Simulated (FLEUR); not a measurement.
# TbP (Fm-3m) in FLEUR: single point with PBE

Aim: the single point of TbP with PBE.

Program: FLEUR MaX-R8.1 (later development tree). These are calculated values, not measurements. Logs are shortened: lines on timing, memory, paths and dates and some standing lists are left out, and cuts for length are marked.

## (1) The structure

Symmetry: Fm-3m, No. 225, cubic system. The conventional cell has a = 5.688 Å, b = 5.688 Å, c = 5.688 Å, α = 90.00°, β = 90.00°, γ = 90.00°. Tb (site symmetry m-3m) is surrounded by 6 P at 2.84 Å. P (site symmetry m-3m) is surrounded by 6 Tb at 2.84 Å.

## (2) Single point, PBE, collinear spin, ferromagnetic start

Contents of inp.xml:

```xml
<?xml version="1.0" encoding="UTF-8" standalone="no"?>
<fleurInput fleurInputVersion="0.39">
   <comment>
      TbP                                                                                                 
   </comment>
   <calculationSetup>
      <cutoffs Kmax="4.73" Gmax="14.7" GmaxXC="14.7" numbands="0"/>
      <scfLoop itmax="60" minDistance="0.00001" maxIterBroyd="15" imix="Anderson" alpha="0.05" precondParam="0.0" spinf="2.0" sdNocoIR="T"/>
      <coreElectrons ctail="T" frcor="F" kcrel="0" coretail_lmax="0"/>
      <xcFunctional name="pbe" relativisticCorrections="F"/>
      <magnetism jspins="2"/>
      <soc l_soc="F" theta="0.0" phi="0.0" spav="F"/>
      <expertModes spex="0" secvar="F"/>
      <geometryOptimization l_f="T" forcealpha="1.0" forcemix="BFGS" epsdisp="0.0005" epsforce="0.0002"/>
      <ldaU l_linMix="F" mixParam="0.05" spinf="1.0"/>
   </calculationSetup>
   <cell>
      <bzIntegration valenceElectrons="30.0" mode="hist" fermiSmearingEnergy="0.00183747">
         <kPointListSelection listName="default-1"/>
         <!-- k-points included here -->
         <xi:include xmlns:xi="http://www.w3.org/2001/XInclude" href="kpts.xml"> </xi:include>
      </bzIntegration>
      <!-- symmetry operations included here -->
      <xi:include xmlns:xi="http://www.w3.org/2001/XInclude" href="sym.xml"> </xi:include>
      <bulkLattice scale="1.0">
         <bravaisMatrix>
            <row-1>    0.0000000000000000     5.3743810983623996     5.3743810983623996</row-1>
            <row-2>    5.3743810983623996     0.0000000000000000     5.3743810983623996</row-2>
            <row-3>    5.3743810983623996     5.3743810983623996     0.0000000000000000</row-3>
         </bravaisMatrix>
      </bulkLattice>
   </cell>
   <atomSpecies>
      <species name="Terbium (T7.501" element="Tb" atomicNumber="65">
         <mtSphere radius="2.66" gridPoints="879" logIncrement="0.015"/>
         <atomicCutoffs lmax="10" lnonsphr="10"/>
         <electronConfig flipSpins="F">
            <coreConfig>(1s1/2) (2s1/2) (2p1/2) (2p3/2) (3s1/2) (3p1/2) (3p3/2) (4s1/2) (3d3/2) (3d5/2) (4p1/2) (4p3/2) (4d3/2) (4d5/2)</coreConfig>
            <valenceConfig>(5s1/2) (5p1/2) (5p3/2) (6s1/2) (4f5/2) (4f7/2)</valenceConfig>
            <stateOccupation state="(4f5/2)" spinUp="3.0" spinDown="0.8571428571429"/>
            <stateOccupation state="(4f7/2)" spinUp="4.0" spinDown="1.1428571428571"/>
         </electronConfig>
         <energyParameters s="6" p="5" d="5" f="4"/>
         <lo type="SCLO" l="0" n="5" eDeriv="0"/>
         <lo type="HELO" l="1" n="6" eDeriv="0"/>
         <lo type="HELO" l="1" n="6" eDeriv="1"/>
         <lo type="SCLO" l="2" n="5" eDeriv="2"/>
         <lo type="SCLO" l="3" n="4" eDeriv="2"/>
      </species>
      <species name="Phosphorous (P)" element="P" atomicNumber="15">
         <mtSphere radius="2.07" gridPoints="705" logIncrement="0.016"/>
         <atomicCutoffs lmax="9" lnonsphr="9"/>
         <electronConfig flipSpins="F">
            <coreConfig>(1s1/2) (2s1/2)</coreConfig>
            <valenceConfig>(2p1/2) (2p3/2) (3s1/2) (3p1/2) (3p3/2)</valenceConfig>
            <stateOccupation state="(3p1/2)" spinUp="0.500000" spinDown="0.500000"/>
            <stateOccupation state="(3p3/2)" spinUp="1.000000" spinDown="1.000000"/>
         </electronConfig>
         <energyParameters s="3" p="3" d="3" f="4"/>
         <lo type="SCLO" l="1" n="2" eDeriv="0"/>
         <lo type="SCLO" l="0" n="3" eDeriv="2"/>
         <lo type="SCLO" l="2" n="3" eDeriv="2"/>
         <lo type="SCLO" l="3" n="4" eDeriv="2"/>
      </species>
   </atomSpecies>
   <atomGroups>
      <atomGroup species="Terbium (T7.501">
         <relPos label="                   1">.0000000000 .0000000000 .0000000000</relPos>
         <force calculate="T" relaxXYZ="TTT"/>
      </atomGroup>
      <atomGroup species="Phosphorous (P)">
         <relPos label="                   2">1.000/2.000 1.000/2.000 1.000/2.000</relPos>
         <force calculate="T" relaxXYZ="TTT"/>
      </atomGroup>
   </atomGroups>
   <output dos="F" band="F" slice="F">
      <checks vchk="F" cdinf="F"/>
      <bandDOS minEnergy="-.5*Htr" maxEnergy="0.5*Htr" sigma="0.015" storeEVData="T"/>
      <vacuumDOS vacdos="F" integ="F" star="F" nstars="0" locx1="0.0" locy1="0.0" locx2="0.0" locy2="0.0" nstm="0" tworkf="0.0"/>
      <unfoldingBand unfoldBand="F" supercellX="1" supercellY="1" supercellZ="1"/>
      <plotting iplot="0" polar="F">
         <plot TwoD="T" vec1="  1.0  0.0  0.0" vec2="  0.0  1.0  0.0" vec3="  0.0  0.0  1.0" zero="  0.0  0.0  0.0" file="plot"/>
      </plotting>
      <chargeDensitySlicing numkpt="0" minEigenval="0.0" maxEigenval="0.0" nnne="0" pallst="F"/>
      <specialOutput eonly="F"/>
      <moessbauerParams electricFieldGradient="T" isomerShift="T" coreHyperfine="T" valenceHyperfine="T"/>
      <magneticCircularDichroism mcd="F" energyLo="-10.0" energyUp="0.0"/>
   </output>
  <!-- We include the file relax.xml here to enable relaxations (see documentation) -->
  <xi:include xmlns:xi="http://www.w3.org/2001/XInclude" href="relax.xml"> <xi:fallback/> </xi:include>
</fleurInput>
```

Contents of crystal.txt:

```
TbP
&input cartesian=F /
0.0000000000  2.8440000000  2.8440000000
2.8440000000  0.0000000000  2.8440000000
2.8440000000  2.8440000000  0.0000000000
1.8897261246
1.0 1.0 1.0

2
65 0.0000000000  0.0000000000  0.0000000000 : 7.501
15 0.5000000000  0.5000000000  0.5000000000

&kpt div1=8 div2=8 div3=8 gamma=T /
```

Potentials or basis: all-electron, FLAPW.

Command:

```bash
inpgen -f crystal.txt -profile fastHighL
# inp.xml edited to the form shown
fleur_MPI
```

Output:

```text
Welcome to FLEUR        (www.flapw.de)
      MaX-Release 8.1          (www.max-centre.eu)

 ========== k-point set info ==========
 Selected k-point list: default-1
 k-point list type: mesh
 8 x 8 x 8
 Number of k points: 29

 ------------Calculation Setup---------------------------
 Number of MPI-tasks      :            1
 Number of PE/node        :            1
 Number of OMP-threads    :            1
 Most efficient MPI parallelization for:
           1          29
 Additional eigenvalue parallelization possible
 Number of basis functions:          638
 Approximate size of matrices (H+S) per k-point:         0.006 GB
 --------------------------------------------------------
 Iteration:     1   Distance:      56.89077609 me/bohr^3
 Iteration:     2   Distance:      44.47462308 me/bohr^3
 Iteration:     3   Distance:      33.60446905 me/bohr^3
 Iteration:     4   Distance:      24.71497000 me/bohr^3
 Iteration:     5   Distance:      18.88992833 me/bohr^3
 Iteration:     6   Distance:      12.02561002 me/bohr^3
 Iteration:     7   Distance:      10.98457128 me/bohr^3
 Iteration:     8   Distance:       6.65605493 me/bohr^3
 Iteration:     9   Distance:       7.33827431 me/bohr^3
 Iteration:    10   Distance:       8.94997176 me/bohr^3
[... 21 lines left out ...]
 Iteration:    32   Distance:       0.00301565 me/bohr^3
 Iteration:    33   Distance:       0.00177155 me/bohr^3
 Iteration:    34   Distance:       0.00289293 me/bohr^3
 Iteration:    35   Distance:       0.00190575 me/bohr^3
 Iteration:    36   Distance:       0.00024063 me/bohr^3
 Iteration:    37   Distance:       0.00047208 me/bohr^3
 Iteration:    38   Distance:       0.00008458 me/bohr^3
 Iteration:    39   Distance:       0.00002085 me/bohr^3
 Iteration:    40   Distance:       0.00003011 me/bohr^3
 Iteration:    41   Distance:       0.00000935 me/bohr^3

 ********************************************************************
 Run finished successfully
 Stop message:
   Structural relaxation: Done
 ********************************************************************
```

Run time: 4.6 min. Hardware: 1 thread of AMD EPYC 9R45 (Zen 5), shared host; peak memory 0.09 GiB.

Results:

```yaml
Free_energy: -328205.4254 eV
Band_gap_on_the_k_mesh: none (metal or under the smearing width)
Net_moment: 6.02 μB per cell
Site_moments: Tb +5.96; P +0.00 μB
Valence_electrons_inside_the_program's_atomic_spheres: Tb 16.80; P 9.01 (radii Tb 2.66, P 2.07 bohr)
```

Core levels (eV from the Fermi level):
| atom | levels |
| --- | --- |
| 1 Tb | 1s1/2 -51805.6, 2s1/2 -8583.2, 2p1/2 -8155.8, 2p3/2 -7409.2, 3s1/2 -1905.5, 3p1/2 -1719.7, 3p3/2 -1565.7, 4s1/2 -379.9, 3d3/2 -1245.9, 3d5/2 -1212.3, 4p1/2 -307.2, 4p3/2 -272.7, 4d3/2 -152.9, 4d5/2 -146.7 |
| 2 P | 1s1/2 -2077.0, 2s1/2 -167.1 |

Caveat: the magnetic or orbital state may not be the lowest; spin-orbit coupling is left out, which moves the levels of the heavy elements; without U or exact exchange the f levels are misplaced, which can close gaps and shift moments and volumes. The state reached can hang on the start; a lower one may exist.
